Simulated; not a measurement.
Wanted: the native input for a run.

```
Task                : single point
Functional          : PBEsol
Potentials or basis : built-in PAW
Cutoff              : 420 eV (not typed: the program's choice for these potentials)
k mesh              : 8 × 8 × 8
Occupations         : fermi-dirac, width 0.05 eV
Spin                : no spin polarisation
```

Crystal: ErZn.

```
CELL_PARAMETERS angstrom
3.50790 0.00000 0.00000
0.00000 3.50790 0.00000
0.00000 0.00000 3.50790
ATOMIC_POSITIONS crystal
Er 0.00000 0.00000 0.00000
Zn 0.50000 0.50000 0.50000
```

The cell comes from a database or a generator and needn't be the stable form of this composition.

One way to write it, as run:

input.yaml

```yaml
crystal:
  lattice:
    - [3.50789832, 0.0, 0.0]
    - [0.0, 3.50789832, 0.0]
    - [0.0, 0.0, 3.50789832]
  atoms:
    - { symbol: Er, position: [0.0, 0.0, 0.0] }
    - { symbol: Zn, position: [0.5, 0.5, 0.5] }
hamiltonian:
  xc: pbesol
  pseudopotentials: { kind: paw }
kpoints:
  mp_grid: { grid: [8, 8, 8] }
scf:
  occupations: { method: fermi_dirac, width: 0.05 }
output:
  forces: true
  stress: true
  eigenvalues: true
```

Potentials or basis: built-in PAW.

Command:

```bash
$ dft run input.yaml --threads 2 --pin off --max-ram 5632MiB --backend cpu --events-out ev --progress --plain --runs-dir out
```

It gave:

```
Pressure               : -0.2 GPa
Band gap on the k mesh : none (metal or under the smearing width)
```

Caveat: without U or exact exchange the f levels are misplaced, which can close gaps and shift moments and volumes; the PAW data sets come from PBE, with cores solved anew for the run's functional, which leaves a small shift of forces and pressure.

Run time: 0.99 s on 2 threads of Intel(R) Xeon(R) Platinum 8559C (Emerald Rapids) (shared host), peak memory 0.4 GiB.
